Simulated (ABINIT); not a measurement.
Here is an ABINIT 10.8.3 (patched build) calculation.

Contents of run.abi:

```
pp_dirpath "./"
pseudos "Te.GGA_PBE-JTH.xml, Mn.GGA_PBE-JTH.xml, Li.GGA_PBE-JTH.xml"

acell 4.2406759371 4.2406759372 7.213493 Angstrom
rprim
     1.0000000000     0.0000000000     0.0000000000
    -0.5000000000     0.8660254038     0.0000000000
     0.0000000000     0.0000000000     1.0000000000
ntypat 3
znucl 52 25 3
natom 4
typat 1 1 2 3
xred
     0.6666666667     0.3333333333     0.5096570000
     0.3333333333     0.6666666667     0.9973020000
     0.3333333333     0.6666666667     0.3487700000
     0.0000000000     0.0000000000     0.7969710000

ecut 26.0
pawecutdg 48.0
pawxcdev 0

kptopt 1
ngkpt 7 7 4
nshiftk 1
shiftk 0.0 0.0 0.0

ixc 11

nband 20
occopt 3
tsmear 0.05 eV

nsppol 2
spinat
     0.0000000000     0.0000000000     0.0000000000
     0.0000000000     0.0000000000     0.0000000000
     0.0000000000     0.0000000000     4.0000000000
     0.0000000000     0.0000000000     0.0000000000

nstep 100
tolvrs 1.0e-9

iomode 3
prtwf 0
prtden 0
prteig 0
prtebands 0
enunit 1
```

Potentials or basis: JTH PAW PBE v2.0.

Launch:

```sh
$ mpirun --bind-to none -np 4 abinit run.abi > log 2>&1
```

(1) Predict the largest force.

(2) Estimate the site moments.

Answers

(1) 0.132 eV/Å.

(2) Te -0.04, -0.16; Mn +3.84; Li +0.00 μB.

Caveat: a cell with one magnetic atom can't hold antiferromagnetic order, which such compounds often take.

Cost: the PBE single point behind this (4 atoms in its input) needed 2.1 min on 4 MPI ranks of Arm Neoverse V2. The host was shared with other jobs, which can slow a run.
